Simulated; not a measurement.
**TiNi under changes of volume**

One of the cells (13.340 Å³/atom); the others are scaled copies at fixed shape and fractional positions:

```
Ni Ti
1.0
     2.98807    0.00000    0.00000
     0.00000    2.98807    0.00000
     0.00000    0.00000    2.98807
Ni Ti
1 1
Direct
  0.00000 0.00000 0.00000
  0.50000 0.50000 0.50000
```

The cell comes from a database or a generator and needn't be the stable form of this composition.

* Program: an electronic-structure code
* Functional: PBEsol
* Potentials or basis: all-electron LAPW, scalar-relativistic
* Cutoff: 279 eV (chosen from the basis error)
* Basis error allowed: 0.001 eV/atom
* k mesh: 9 × 9 × 9
* Occupations: fermi-dirac, width 0.05 eV
* Spin: collinear spin, ferromagnetic start
* Starting moments: [1.0, 1.0] μB

| volume (Å³/atom) | energy over the lowest point (meV/atom) | pressure (GPa) |
| --- | --- | --- |
| 12.539 | 13.67 | 8.4 |
| 12.806 | 3.48 | 4.1 |
| 13.073 | 0.00 | 0.3 |
| 13.340 | ? | ? |
| 13.606 | 10.49 | -6.2 |
| 13.873 | 23.31 | -9.0 |
| 14.140 | 40.49 | -11.4 |

Problem. What does the run at 13.340 Å³/atom give?

Solution. Energy over the lowest point 2.54 meV/atom; pressure -3.1 GPa.

Worked out: A Birch-Murnaghan fit of order 3 (a polynomial in V^(-2/3)) to the other rows has its minimum at 13.09 Å³/atom with B0 = V·E''(V) = 176 GPa and B' = 4.3. It gives 2.56 meV/atom at 13.340 Å³/atom, against the run's 2.54, and -dE/dV = -3.2 GPa, against -3.1.

Energies are extrapolated to zero smearing.

Caveats: the starting moments weren't kept.

Time and hardware: 7 timed runs behind this (PBEsol single point; inputs of 2 atoms) took 7.4 to 9.3 s of wall time each (median 8.7 s), on 2 threads of Intel Xeon 6975P-C (Granite Rapids). Launch command: `dft run input.yaml --threads 2 --pin off --max-ram 6144MiB --backend cpu --events-out ev --progress --plain --runs-dir out`. The hosts were shared, so the times are rough. The program was a development build.
